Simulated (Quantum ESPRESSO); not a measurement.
A calculation with Quantum ESPRESSO 7.5 of MoPt (native input, structure typed inline):

Contents of pw.in:

```
&CONTROL
  calculation = 'scf'
  prefix = 'pwscf'
  outdir = './tmp'
  pseudo_dir = './pseudo'
  tprnfor = .true.
  tstress = .true.
  disk_io = 'low'
/
&SYSTEM
  ibrav = 0
  celldm(1) = 8
  nat = 2
  ntyp = 2
  ecutwfc = 45
  ecutrho = 360
  nbnd = 22
  occupations = 'smearing'
  smearing = 'fd'
  degauss = 0.00367493
/
&ELECTRONS
  conv_thr = 4d-10
  electron_maxstep = 120
  mixing_beta = 0.5
/
ATOMIC_SPECIES
Pt   195.0840 pt_pbesol_v1.4.uspp.F.UPF
Mo    95.9500 mo_pbesol_v1.uspp.F.UPF
CELL_PARAMETERS alat
  0.6664768127924   0.0000000000000   0.0000000000000
 -0.3332384063962   0.5771858508963   0.0000000000000
  0.0000000000000   0.0000000000000   1.0693695577600
ATOMIC_POSITIONS crystal
Pt     0.3333333333    0.6666666667    0.5000000000
Mo     0.6666666667    0.3333333333    0.0000000000
K_POINTS automatic
11 11 6 0 0 0
```

pp_density.in

```
&INPUTPP
  prefix = 'pwscf'
  outdir = './tmp'
  filplot = 'density.dat'
  plot_num = 0
/
&PLOT
  nfile = 1
  filepp(1) = 'density.dat'
  iflag = 3
  output_format = 6
  fileout = 'density.cube'
/
```

pp_potential.in

```
&INPUTPP
  prefix = 'pwscf'
  outdir = './tmp'
  filplot = 'potential.dat'
  plot_num = 11
/
&PLOT
  nfile = 1
  filepp(1) = 'potential.dat'
  iflag = 3
  output_format = 6
  fileout = 'potential.cube'
/
```

Potentials or basis: GBRV 1.5 PBEsol.

Command:

```console
$ OMP_NUM_THREADS=1 mpirun -n 2 pw.x -nk 2 -in pw.in > pw.out
$ OMP_NUM_THREADS=1 mpirun -n 1 pp.x -in pp_density.in > pp_density.out
$ OMP_NUM_THREADS=1 mpirun -n 1 pp.x -in pp_potential.in > pp_potential.out
```

The cell comes from a database or a generator and needn't be the stable form of this composition.

**Question.** Write the same calculation in another form: ASE script, structure from a POSCAR.

**Answer.** As run:

run.py

```python
import numpy as np
from ase.calculators.espresso import Espresso, EspressoProfile
from ase.io import read

atoms = read('POSCAR')

input_data = {
    'control': {'calculation': 'scf', 'prefix': 'pwscf', 'outdir': './tmp', 'tprnfor': True, 'tstress': True, 'disk_io': 'nowf'},
    'system': {'ecutwfc': 45.0, 'ecutrho': 360.0, 'nbnd': 22, 'occupations': 'smearing', 'smearing': 'fd', 'degauss': 0.00367493},
    'electrons': {'conv_thr': 4e-10, 'electron_maxstep': 120, 'mixing_beta': 0.5},
}
pseudopotentials = {'Mo': 'mo_pbesol_v1.uspp.F.UPF', 'Pt': 'pt_pbesol_v1.4.uspp.F.UPF'}
profile = EspressoProfile(command='mpirun -n 2 pw.x -nk 2', pseudo_dir='pseudo')
dft = Espresso(profile=profile, input_data=input_data, pseudopotentials=pseudopotentials, kpts=(11, 11, 6), koffset=(0, 0, 0))
atoms.calc = dft

print(f'energy {atoms.get_potential_energy():.8f} eV')
print('forces (eV/A)')
print(np.round(atoms.get_forces(), 6))
print('stress (eV/A^3, Voigt)')
print(np.round(atoms.get_stress(), 8))
print(f'Fermi level {dft.get_fermi_level():.4f} eV')
```

File POSCAR:

```
MoPt
1.0
    2.8214747274      0.0000000000      0.0000000000
   -1.4107373637      2.4434687900      0.0000000000
    0.0000000000      0.0000000000      4.5270880000
Pt Mo
1 1
Direct
    0.3333333333      0.6666666667      0.5000000000
    0.6666666667      0.3333333333      0.0000000000
```

Potentials or basis: GBRV 1.5 PBEsol.

The run is started by

```sh
$ OMP_NUM_THREADS=1 python run.py
```

Both were run:

|  | native input, structure typed inline | ASE script, structure from a POSCAR |
| --- | --- | --- |
| Pressure | -11.9 GPa | -11.9 GPa |
| Band gap on the k mesh | none (metal or under the smearing width) | none (metal or under the smearing width) |

Keys that steer only the numerical path or the files written may differ.

Run times: of two timed runs behind this (PBEsol single point; inputs of 2 atoms), the shorter needed 14 s of wall time and the longer 16 s, on 2 MPI ranks of Arm Neoverse V2. The hosts were shared, so the times are rough.
